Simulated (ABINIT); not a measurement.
Runs of ABINIT 10.8.3 (patched build) on TaC. Symmetry: Fm-3m, No. 225, cubic system. Conventional cell: a = 4.446 Å, b = 4.446 Å, c = 4.446 Å, α = 90.00°, β = 90.00°, γ = 90.00°. Ta (site symmetry m-3m) is surrounded by 6 C at 2.22 Å. C (site symmetry m-3m) is surrounded by 6 Ta at 2.22 Å. 

| task | level | potentials or basis | spin | k mesh | cutoff (eV) | fine-grid cutoff | dispersion computed by | mesh quality | gap on the mesh (eV) | pressure (GPa) |
| --- | --- | --- | --- | --- | --- | --- | --- | --- | --- | --- |
| band structure | SOGGA | JTH PAW PBE v2.0 | SOC, no magnetisation | 10 × 10 × 10 | 544 | 1088.46 eV | - | not flagged | none | -3.2 |
| band structure | BLYP | JTH PAW PBE v2.0 | SOC, no magnetisation | 10 × 10 × 10 | 544 | 1088.46 eV | - | not flagged | none | 17.3 |
| band structure | LDA | PseudoDojo NC SR LDA v0.4.1 standard | off | 10 × 10 × 10 | 1116 | - | - | not flagged | none | -9.3 |
| band structure | PW91 | JTH PAW PBE v2.0 | off | 10 × 10 × 10 | 544 | 1088.46 eV | - | not flagged | none | (a) |
| band structure | AM05 | JTH PAW PBE v2.0 | off | 10 × 10 × 10 | 544 | 1088.46 eV | - | not flagged | none | -3.2 |
| single point | r2SCAN | JTH PAW PBE v2.0 | off | 4 × 4 × 4 | 653 | 1251.72 eV | - | coarse | none | 6.9 |
| band structure | PW91 | JTH PAW PBE v2.0 | SOC, no magnetisation | 10 × 10 × 10 | 544 | 1088.46 eV | - | not flagged | none | 6.9 |

Alike in all rows: cell as given; smearing fermi-dirac 0.05 eV.

Fill in the values left out.

(a) 6.6.

Caveats: some runs use coarse meshes; the PAW data sets were made with another functional, which shifts forces and pressure a little (some runs); spin-orbit coupling is left out, which moves the levels of the heavy elements (some runs); so large a pressure means that the cell lies far from this level's equilibrium, or that cutoff or potentials fall short (some runs); the potentials were made for another functional, which shifts forces and pressure (some runs).

A k mesh can miss the band edges, and rows without SOC leave out spin-orbit coupling on Ta.

A gap of «none» marks a metal or a gap under the smearing width.

Wall time of the runs with 2 atoms in the input: r2SCAN single point, 30 s; PW91 band structure, 41 s; AM05 band structure, 46 s; LDA band structure, 95 s; BLYP band structure with spin-orbit coupling, 2.7 min; PW91 band structure with spin-orbit coupling, 2.9 min; SOGGA band structure with spin-orbit coupling, 3.6 min. They ran on one thread of Arm Neoverse V1. Launch command: `abinit run.abi > log 2>&1`. Each time covers all that its run computed. The hosts were shared with other jobs.
